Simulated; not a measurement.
Runs of the program on Mg2Ge. The structure is cubic, space group Fm-3m (No. 225). The conventional cell has a = 6.378 Å, b = 6.378 Å, c = 6.378 Å, α = 90.00°, β = 90.00°, γ = 90.00°. Around Ge (site symmetry m-3m) lie 8 Mg at 2.76 Å. Mg (site symmetry -43m) is surrounded by 4 Ge at 2.76 Å.

| potentials or basis | cutoff (eV) | basis error allowed | gap on the mesh (eV) | pressure (GPa) |
| --- | --- | --- | --- | --- |
| all-electron LAPW, inner shells corrected to Dirac's equation | 178 | 0.002 eV/atom | 0.22 | -0.4 |
| all-electron LAPW, scalar-relativistic | 178 | 0.002 eV/atom | 0.22 | -0.4 |
| all-electron PAW datasets made for the crystal | 120 | - | 0.22 | -0.4 |
| all-electron LAPW, non-relativistic | 177 | 0.002 eV/atom | (a) | 0.0 |

Alike in all rows: task band structure; level PBEsol; no spin polarisation; cell as given; k mesh 7 × 7 × 7; smearing fermi-dirac 0.05 eV.

Estimate the missing entries.

(a) 0.26.

Caveats: the mesh misses the band edges, which the band path finds closer together; relativity is left out, which matters for the heavier elements (some runs).

A k mesh can miss the band edges, and the runs leave out spin-orbit coupling on Ge.

The runs don't all hold the same shells in valence.

Cost: 4 timed runs behind this (PBEsol band structure; inputs of 3 atoms) needed 5.9 to 6.8 s of wall time each, on 2 threads of AMD EPYC 7R43 (Zen 3). Launch command: `dft run input.yaml --threads 2 --pin off --max-ram 8192MiB --backend cpu --events-out ev --progress --plain --runs-dir out`. The hosts were shared with other jobs. The program was a development build.
